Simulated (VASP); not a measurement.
# CdTe (P6_3mc) in VASP: further runs

Runs on CdTe. Level: LDA. Tasks: relaxation of cell and atoms.

Program: VASP 6.6.1. These are calculated values, not measurements. Logs are shortened: lines on timing, memory, paths and dates and some standing lists are left out, and cuts for length are marked.

## 1. Starting point

The structure is hexagonal, space group P6_3mc (No. 186). Conventional cell: a = 4.633 Å, b = 4.633 Å, c = 7.602 Å, α = 90.00°, β = 90.00°, γ = 120.00°. Cd (site symmetry 3m) is surrounded by 4 Te at 2.84 to 2.85 Å. Te (site symmetry 3m) is surrounded by 4 Cd at 2.84 to 2.85 Å.

Measurements of this composition are mostly on another form, of space group No. 216.

## 2. Relaxation of cell and atoms, LDA

Input file INCAR:

```
SYSTEM = CdTe
PREC     = Accurate       ! precision mode
ENCUT    = 350            ! plane-wave cutoff, eV
EDIFF    = 1E-7           ! SCF threshold, eV
ISMEAR   = 0              ! smearing method
SIGMA    = 0.02           ! smearing width, eV
LREAL    = .FALSE.        ! projectors in reciprocal space
LASPH    = .TRUE.         ! aspherical terms in the spheres
NELM     = 60             ! most SCF steps
ALGO     = Normal         ! electronic algorithm
ISIF     = 3              ! what is computed and relaxed
LWAVE    = .FALSE.        ! write WAVECAR
LCHARG   = .FALSE.        ! write CHGCAR
IBRION   = 2              ! ionic algorithm
NSW      = 80             ! ionic steps
EDIFFG   = -0.002         ! ionic threshold
```

Input file KPOINTS:

```
regular mesh
0
G
  9 9 4
  0 0 0
```

Input file POSCAR:

```
CdTe
1.0
    4.6332671500      0.0000000000      0.0000000000
   -2.3166335800      4.0125270600      0.0000000000
    0.0000000000      0.0000000000      7.6024321800
Cd Te
2 2
Direct
    0.3333333300      0.6666666700      0.0003645600
    0.6666666700      0.3333333300      0.5003645600
    0.3333333300      0.6666666700      0.3746354400
    0.6666666700      0.3333333300      0.8746354400
```

Potentials or basis: VASP PAW LDA potentials, release 64 (Cd, Te).

Launch:

```bash
cat potpaw_LDA.64/Cd/POTCAR potpaw_LDA.64/Te/POTCAR > POTCAR
mpirun -np 1 vasp_std > vasp.out
```

OUTCAR:

```text
SYSTEM = CdTe
   PREC = Accurate
   ENCUT = 350
   EDIFF = 1E-7
   ISMEAR = 0
   LREAL = .FALSE.
   LASPH = .TRUE.
   NELM = 60
   ISIF = 3
   IBRION = 2
   NSW = 80
   EDIFFG = -0.002

 ion  position               nearest neighbor table
   1  0.333  0.667  0.000-   4 2.84   4 2.84   4 2.84   3 2.85
   2  0.667  0.333  0.500-   3 2.84   3 2.84   3 2.84   4 2.85
   3  0.333  0.667  0.375-   2 2.84   2 2.84   2 2.84   1 2.85
   4  0.667  0.333  0.875-   1 2.84   1 2.84   1 2.84   2 2.85

  LATTYP: Found a hexagonal cell.
 ALAT       =     4.6332671500
 C/A-ratio  =     1.6408361387

  Lattice vectors:

 A1 = (   4.6332671500,   0.0000000000,   0.0000000000)
 A2 = (  -2.3166335800,   4.0125270600,   0.0000000000)
 A3 = (   0.0000000000,   0.0000000000,   7.6024321800)

Analysis of symmetry for initial positions (statically):
=====================================================================
 Subroutine PRICEL returns:
 Original cell was already a primitive cell.

 Routine SETGRP: Setting up the symmetry group for a
 hexagonal supercell.

 Subroutine GETGRP returns: Found 12 space group operations
 (whereof  6 operations were pure point group operations)
 out of a pool of 24 trial point group operations.

The static configuration has the point symmetry C_3v.
 The point group associated with its full space group is C_6v.

Analysis of symmetry for dynamics (positions and initial velocities):
=====================================================================
 Subroutine PRICEL returns:
 Original cell was already a primitive cell.

 Routine SETGRP: Setting up the symmetry group for a
 hexagonal supercell.

 Subroutine GETGRP returns: Found 12 space group operations
 (whereof  6 operations were pure point group operations)
 out of a pool of 24 trial point group operations.

The dynamic configuration has the point symmetry C_3v.
 The point group associated with its full space group is C_6v.

 Subroutine INISYM returns: Found 12 space group operations
 (whereof  6 operations are pure point group operations),
 and found     1 'primitive' translations

----------------------------------------------------------------------------------------

                                     Primitive cell

  volume of cell :     141.3377

  direct lattice vectors                    reciprocal lattice vectors
     4.633267150  0.000000000  0.000000000     0.215830421  0.124609752  0.000000000
    -2.316633580  4.012527060  0.000000000     0.000000000  0.249219503  0.000000000
     0.000000000  0.000000000  7.602432180     0.000000000  0.000000000  0.131536852

  length of vectors
     4.633267150  4.633267157  7.602432180     0.249219503  0.249219503  0.131536852

  position of ions in fractional coordinates (direct lattice)
     0.333333330  0.666666670  0.000364560
     0.666666670  0.333333330  0.500364560
     0.333333330  0.666666670  0.374635440
     0.666666670  0.333333330  0.874635440

  ion indices of the primitive-cell ions
   primitive index   ion index
                 1           1
                 2           2
                 3           3
                 4           4

----------------------------------------------------------------------------------------

 KPOINTS: regular mesh

Automatic generation of k-mesh.
 Grid dimensions read from file:
 generate k-points for:    9    9    4

 Generating k-lattice:

  Cartesian coordinates                     Fractional coordinates (reciprocal lattice)
     0.023981158  0.013845528  0.000000000     0.111111111  0.000000000  0.000000000
     0.000000000  0.027691056  0.000000000     0.000000000  0.111111111  0.000000000
     0.000000000  0.000000000  0.032884213     0.000000000  0.000000000  0.250000000

  Length of vectors
     0.027691056  0.027691056  0.032884213

  Shift w.r.t. Gamma in fractional coordinates (k-lattice)
     0.000000000  0.000000000  0.000000000

 Subroutine IBZKPT returns following result:
 ===========================================

 Found     36 irreducible k-points:

 Following reciprocal coordinates:
            Coordinates               Weight
  0.000000  0.000000  0.000000      1.000000
  0.111111  0.000000  0.000000      6.000000
  0.222222  0.000000  0.000000      6.000000
  0.333333  0.000000  0.000000      6.000000
  0.444444  0.000000  0.000000      6.000000
  0.111111  0.111111  0.000000      6.000000
[... 16 lines left out ...]
  0.333333  0.222222  0.250000     24.000000
  0.333333  0.333333  0.250000      4.000000
 [... further k-points ...]
   k-points           NKPTS =     36   k-points in BZ     NKDIM =     36   number of bands    NBANDS=     22
   number of dos      NEDOS =    301   number of ions     NIONS =      4
   total plane-waves  NPLWV =  37632
   dimension x,y,z NGX =    28 NGY =   28 NGZ =   48
   dimension x,y,z NGXF=    56 NGYF=   56 NGZF=   96
   ions per type =               2   2
   NGX,Y,Z   is equivalent  to a cutoff of  10.05, 10.05, 10.50 a.u.
   NGXF,Y,Z  is equivalent  to a cutoff of  20.09, 20.09, 20.99 a.u.
 SYSTEM =  CdTe
   PREC   = accura    normal or accurate (medium, high low for compatibility)
   ISTART =      0    job   : 0-new  1-cont  2-samecut
   ICHARG =      2    charge: 1-file 2-atom 10-const
   ISPIN  =      1    spin polarized calculation?
   LNONCOLLINEAR =      F non collinear calculations
   LSORBIT =      F    spin-orbit coupling
   LASPH  =      T    aspherical Exc in radial PAW
   ENCUT  =  350.0 eV  25.72 Ry    5.07 a.u.   7.07  7.07 11.60*2*pi/ulx,y,z
   NELM   =     60;   NELMIN=  2; NELMDL= -5     # of ELM steps
   EDIFF  = 0.1E-06   stopping-criterion for ELM
   LREAL  =      F    real-space projection
   EDIFFG = -.2E-02   stopping-criterion for IOM
   NSW    =     80    number of steps for IOM
   IBRION =      2    ionic relax: 0-MD 1-quasi-New 2-CG
   NFREE  =      1    steps in history (QN), initial steepest desc. (CG)
   ISIF   =      3    stress and relaxation
   ISYM   =      2    0-nonsym 1-usesym 2-fastsym
   POTIM  = 0.5000    time-step for ionic-motion
   TEBEG  =    0.0;   TEEND  =   0.0 temperature during run
   PSTRESS=    0.0 pullay stress
   NELECT =      36.0000    total number of electrons
   NUPDOWN=      -1.0000    fix difference up-down
   EMIN   =  10.00;   EMAX   =-10.00  energy-range for DOS
   EFERMI =   0.00;   METHOD = LEGACY
   ISMEAR =     0;   SIGMA  =   0.02  broadening in eV -4-tet -1-fermi 0-gaus
   EFERMI_NEDOS =   21; number of points for ismear=-14 and -15
   IALGO  =     38    algorithm
   IMIX   =      4    mixing-type and parameters
     AMIX     =   0.40;   BMIX     =  1.00
     AMIX_MAG =   1.60;   BMIX_MAG =  1.00
  volume/ion in A,a.u.               =      35.33       238.45
  Fermi-wavevector in a.u.,A,eV,Ry     =   1.037743  1.961049 14.652250  1.076910
  Thomas-Fermi vector in A             =   2.172195
   LORBIT       =      0    0 simple, 1 ext, 2 COOP (PROOUT), +10 PAW based schemes
   GGA     = CA    functional components
   LHFCALC =     F    Hartree Fock is set to
   AEXX    =    0.0000 exact exchange contribution
   IVDW    =     0    specifies the selected vdW correction
   LEPSILON=     F    determine dielectric tensor
   LRPA    =     F    only Hartree local field effects (RPA)
 conjugate gradient relaxation of ions
 non-spin polarized calculation
 Gauss-broadening in eV      SIGMA  =   0.02
  energy-cutoff  :      350.00
  volume of cell :      141.34
 maximum number of plane-waves:      2121
   NGX = 15   NGY = 15   NGZ = 23

--------------------------------------- Ionic step        1  -------------------------------------------

 number of electron      36.0000004 magnetization

 Free energy of the ion-electron system (eV)
  ---------------------------------------------------
  ext. energy  EPLUGINS =         0.00000000
  ---------------------------------------------------
  free energy    TOTEN  =       -12.00761447 eV

  energy without entropy =      -12.00761447  energy(sigma->0) =      -12.00761447

------------------------ aborting loop because EDIFF is reached ----------------------------------------

  FORCE on cell =-STRESS in cart. coord.  units (eV):
  Direction    XX          YY          ZZ          XY          YZ          ZX
  --------------------------------------------------------------------------------------
  -------------------------------------------------------------------------------------
  Total       -2.5041078     -2.5041078     -2.5119777      0.0000000      0.0000000      0.0000000
  in kB      -28.3861008    -28.3861008    -28.4753117      0.0000000      0.0000000      0.0000000
  external PRESSURE =     -28.4158378 kB  Pullay stress =       0.0000000 kB
[... 289 lines left out ...]
  energy  without entropy=      -12.1027220511  energy(sigma->0) =      -12.10272205

--------------------------------------- Ionic step        9  -------------------------------------------

 number of electron      35.9999973 magnetization

 Free energy of the ion-electron system (eV)
  ---------------------------------------------------
  ext. energy  EPLUGINS =         0.00000000
  ---------------------------------------------------
  free energy    TOTEN  =       -12.10272985 eV

  energy without entropy =      -12.10272985  energy(sigma->0) =      -12.10272985

 E-fermi :   2.6381     XC(G=0):  -9.0971

 val. band max:        2.5149062009   @ k =   0.0000   0.0000   0.0000
 cond. band min:       3.2156642284   @ k =   0.0000   0.0000   0.0000
 fundamental gap:      0.7007580275
 Fermi energy:         2.6380763027

 k-point     1 :       0.0000    0.0000    0.0000
  band No.  band energies     occupation
      1      -8.9633      2.00000
      2      -8.5216      2.00000
      3      -5.9202      2.00000
      4      -5.9120      2.00000
      5      -5.9120      2.00000
      6      -5.8593      2.00000
[... 574 lines left out ...]
      6      -5.7591      2.00000
[... 14 lines left out ...]
     21       6.1023      0.00000
     22       8.1892      0.00000

 [... further k-points ...]
[... 5 lines left out ...]
  --------------------------------------------------------------------------------------
  -------------------------------------------------------------------------------------
  Total        0.0013754      0.0013754      0.0037253     -0.0000000     -0.0000000      0.0000000
  in kB        0.0167781      0.0167781      0.0454450     -0.0000000     -0.0000000      0.0000000
  external PRESSURE =       0.0263337 kB  Pullay stress =       0.0000000 kB
[... 19 lines left out ...]
  FREE ENERGIE OF THE ION-ELECTRON SYSTEM (eV)
  ---------------------------------------------------
  free  energy   TOTEN  =       -12.1027298535 eV

  energy  without entropy=      -12.1027298535  energy(sigma->0) =      -12.10272985

 reached required accuracy - stopping structural energy minimisation
```

Run time: 3.5 min. Hardware: 1 thread of Intel Xeon Platinum 8259CL at 2.50GHz (Skylake/Cascade Lake), shared host; peak memory 0.2 GiB.

Results:

| Item | Value |
| --- | --- |
| Free energy | -12.1027 eV |
| Relaxed volume | 32.83 Å³/atom |
| Relaxed cell | a = 4.520 Å, b = 4.520 Å, c = 7.422 Å, α = 90.00°, β = 90.00°, γ = 120.00° |
| Space group after relaxing (to 0.05 Å) | P6_3mc (No. 186) |
| Energy gained by relaxing | 23.8 meV/atom |
| Ionic steps | 9 |
| Pressure after relaxing | 0.0 GPa |
| Band gap on the k mesh | 0.70 eV, direct |

The path:
```tsv
step	energy change (eV)	largest force (eV/Å)	pressure (GPa)	volume (Å³)
1	0.0000	0.0080	-2.84	141.34
2	-0.0880	0.0082	0.94	128.90
3	-0.0951	0.0048	0.00	131.37
4	-0.0951	0.0045	-0.05	131.56
5	-0.0951	0.0035	-0.07	131.56
6	-0.0951	0.0003	-0.06	131.55
7	-0.0951	0.0004	-0.05	131.53
8	-0.0951	0.0008	-0.04	131.46
9	-0.0951	0.0014	0.00	131.34
```

Final structure:
```
CELL_PARAMETERS angstrom
4.52033 0.00000 0.00000
-2.26017 3.91472 0.00000
0.00000 0.00000 7.42187
ATOMIC_POSITIONS crystal
Cd 0.33333 0.66667 0.00045
Cd 0.66667 0.33333 0.50045
Te 0.33333 0.66667 0.37455
Te 0.66667 0.33333 0.87455
```

Caveat: spin-orbit coupling is left out, which moves the levels of the heavy elements.

## 3. Relaxation of cell and atoms, LDA

This run uses another cell than the first one, of 32.83 Å³/atom, 0.929 times its volume.

INCAR is that of step 2.

KPOINTS is that of step 2.

Input file POSCAR:

```
CdTe                                    
1.0
    4.5203348642      0.0000000001      0.0000000000
   -2.2601674368      3.9147248311      0.0000000000
    0.0000000000     -0.0000000000      7.4218658471
  Cd              Te            
     2     2
Direct
     0.3333333300000021    0.6666666699999979    0.0004466302845703
     0.6666666699999979    0.3333333300000021    0.5004466302845703
     0.3333333300000021    0.6666666699999979    0.3745533697154297
     0.6666666699999979    0.3333333300000021    0.8745533697154297
```

Potentials or basis: VASP PAW LDA potentials, release 64 (Cd, Te).

Launch:

```bash
cat potpaw_LDA.64/Cd/POTCAR potpaw_LDA.64/Te/POTCAR > POTCAR
mpirun -np 1 vasp_std > vasp.out
```

Wall time 86 s (1 thread of Intel Xeon Platinum 8259CL at 2.50GHz (Skylake/Cascade Lake), shared host); peak memory 0.19 GiB.

The run converged. Its results:

* Free energy: -12.0818 eV
* Relaxed volume: 32.89 Å³/atom
* Relaxed cell: a = 4.523 Å, b = 4.523 Å, c = 7.426 Å, α = 90.00°, β = 90.00°, γ = 120.00°
* Space group after relaxing (to 0.05 Å): P6_3mc (No. 186)
* Energy gained by relaxing: 0.0 meV/atom
* Ionic steps: 3
* Pressure after relaxing: 0.0 GPa
* Band gap on the k mesh: 0.69 eV, direct

Final structure:
```xyz
4
Lattice="4.5227 0.0000 0.0000 -2.2613 3.9168 0.0000 0.0000 0.0000 7.4259" Properties=species:S:1:pos:R:3 pbc="T T T"
Cd    0.0000    2.6112    0.0034
Cd    2.2613    1.3056    3.7163
Te    0.0000    2.6112    2.7813
Te    2.2613    1.3056    6.4943
```

Levels at points of the mesh, in eV from the valence-band top:
| k point | band 15 | band 16 | band 17 | band 18 | band 19 | band 20 | band 21 | band 22 |
| --- | --- | --- | --- | --- | --- | --- | --- | --- |
| (0.00, 0.00, 0.00) | -0.86 | -0.09 | 0.00 | 0.00 | 0.69 | 1.52 | 4.40 | 4.40 |
| (0.00, 0.00, 0.50) | -0.46 | -0.46 | -0.46 | -0.46 | 1.94 | 1.94 | 4.87 | 4.87 |

Caveat: spin-orbit coupling is left out, which moves the levels of the heavy elements. LDA gaps usually lie below the measured ones, often by a third to a half.
